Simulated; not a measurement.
Zone-centre phonons of CsI at 14 GPa: input and output

Method: DFT PBEsol, scalar-relativistic, plane waves, PAW.

It can be run as:
```bash
dft run input.yaml --threads 1 --pin off --backend cpu --events-out ev --progress --plain --runs-dir out  # memory cap (--max-ram) not shown
```

Input (bare energies are in eV):
```yaml
crystal:
  lattice:
    - [0.0, 3.3018564707, 3.3018564707]
    - [3.3018564707, 0.0, 3.3018564707]
    - [3.3018564707, 3.3018564707, 0.0]
  atoms:
    - { symbol: Cs, position: [0.0, 0.0, 0.0] }
    - { symbol: I, position: [0.5, 0.5, 0.5] }
basis:
  ecutwfc: 420
kpoints:
  mp_grid: { grid: [6, 6, 6] }
hamiltonian:
  xc: pbesol
scf:
  occupations: { method: fixed }
output:
  eigenvalues: true
phonons:
  method: dfpt
  dielectric: true
  rigid_motions: translations
  eigenvectors: true
```

Results section of the output:
```
--- Phonons (Γ-DFPT): 2 representative perturbations + reference, on 30 of 216 k-points (Σ response iterations 6) ---
  k mesh reduced under 8 symmetry operations, with k and −k counted as one. Each operation leaves every solved perturbation unchanged. A smaller set is not considered because the run solves the response ...
  ASR residual: 1.914e-5 → 0.000e0 eV/Å²; symmetrization residual: 2.010e-5 eV/Å²
  ASR residual per site (eV/Å²): 2.96e-7 1.91e-5
  Γ frequencies (cm⁻¹): 0.00 0.00 0.00 139.53 139.53 139.53
  ε∞ (high-frequency dielectric tensor):
        4.048893     0.000000     0.000000
        0.000000     4.048893    -0.000000
        0.000000    -0.000000     4.048893
  ε⁰ (static dielectric tensor: ions relaxed, cell fixed):
        4.834800     0.000000     0.000000
        0.000000     4.834800    -0.000000
        0.000000    -0.000000     4.834800
  ε⁰ − ε∞ (ionic part):
        0.785906     0.000000    -0.000000
        0.000000     0.785906    -0.000000
       -0.000000    -0.000000     0.785906
  softest optical mode at Γ: 139.53 cm⁻¹; the repairs (sum rule, projections) moved no ω² at Γ by more than (0.55 cm⁻¹)²
  Born effective charges Z* (e; rows j = field, columns β = displacement):
    site 0:
         1.20550    0.00000   -0.00000
        -0.00000    1.20550    0.00000
         0.00000    0.00000    1.20550
    site 1:
        -1.20550   -0.00000    0.00000
         0.00000   -1.20550   -0.00000
        -0.00000   -0.00000   -1.20550
  Z* charge neutrality: 1.785e-3 e pre-enforcement
  solved inside a basis spanned on kpoints, on 6×6×6 k-points, its susceptibility summed on 10×10×10: ε∞ is read to err by 1.0e-2, Z* by 1.9e-2 e (field_mesh: kpoints solves on kpoints); Z* is corrected for ...
  optical modes at Γ without the LO–TO term, one row a degenerate level:
      ω (cm⁻¹) modes IR ((D/Å)²/amu)
        139.53      3             1.5494
  optical modes at Γ + LO–TO along q̂ = [1.0000, 0.0000, 0.0000]:
      ω (cm⁻¹) modes IR ((D/Å)²/amu)
        139.53      2             1.0329
        152.47      1             0.5165
  optical modes at Γ + LO–TO along q̂ = [0.0000, 1.0000, 0.0000]:
      ω (cm⁻¹) modes IR ((D/Å)²/amu)
        139.53      2             1.0329
        152.47      1             0.5165
  optical modes at Γ + LO–TO along q̂ = [0.0000, 0.0000, 1.0000]:
      ω (cm⁻¹) modes IR ((D/Å)²/amu)
        139.53      2             1.0329
        152.47      1             0.5165
```

Spin–orbit coupling is left out, which matters for heavy elements. Other phases may be more stable at this pressure.

This rock-salt form isn't the usual stable structure of the compound at low pressure.

Run time: the PBEsol phonon run behind this took 45 s on one thread (processor not recorded). The program was a development build.
